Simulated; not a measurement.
# HBr: moving Br off its site

HBr, Fmmm, a = 5.555 Å, b = 5.640 Å, c = 6.063 Å (as given, not relaxed at this level: -8.5 GPa). The structure is a COD entry; whether it is the stable form wasn't checked. The program: PBEsol, PAW, 420 eV, Γ-centred 14×14×14 mesh on 2 atoms, Gaussian smearing 0.15 eV; no spin polarisation.

```
CELL_PARAMETERS angstrom
0.00000 2.82000 3.03150
2.77750 0.00000 3.03150
2.77750 2.82000 0.00000
ATOMIC_POSITIONS crystal
H 0.00000 0.00000 0.00000
Br 0.50000 0.50000 0.50000
```

Atom 2 (Br) moves by x along the unit vector (1.000, 0.000, 0.000), with its periodic images; all else is held. y is the free energy of the cell over the start, F the force along the path summed over the moved atoms. Symmetry makes y even in x.

| x (Å) | y (meV) | F (eV/Å) |
| --- | --- | --- |
| -0.200 | ? | ? |
| -0.100 | -21.9 | -0.44 |
| 0.000 | 0.0 | 0.00 |
| 0.025 | -1.4 | 0.11 |
| 0.050 | -5.5 | 0.22 |
| 0.075 | -12.3 | 0.33 |
| 0.125 | -34.2 | 0.55 |
| 0.150 | -49.2 | 0.65 |
| 0.175 | -66.9 | 0.76 |

Task: Fit y = c2 x² + c4 x⁴ to the energies of the other rows, give the force constant, and predict energy and force of the missing row.

Result: Least squares on the rows shown. y = −2193 x² + 261.9 x⁴. The force constant is 2 c2 = -4.39 eV/Å², negative: the site is a maximum along this line, for the cell as given, at -8.5 GPa (for all images moving together, not for a lone atom). The force −dy/dx at the missing row is -0.87 eV/Å (computed -0.87). At x = -0.200 the fit asked for gives -87.3 meV. The run gave -87.3 meV, the same to the digits shown.

Run times: 9 of the runs behind this (PBEsol single point; inputs of 2 atoms) took 7.5 to 18 s of wall time each (median 12 s), on one thread of Arm Neoverse V2. Launch command: `dft run input.yaml --threads 1 --pin off --max-ram 2560MiB --backend cpu --events-out ev --progress --plain --runs-dir out`. The hosts were shared, and the program was a development build.
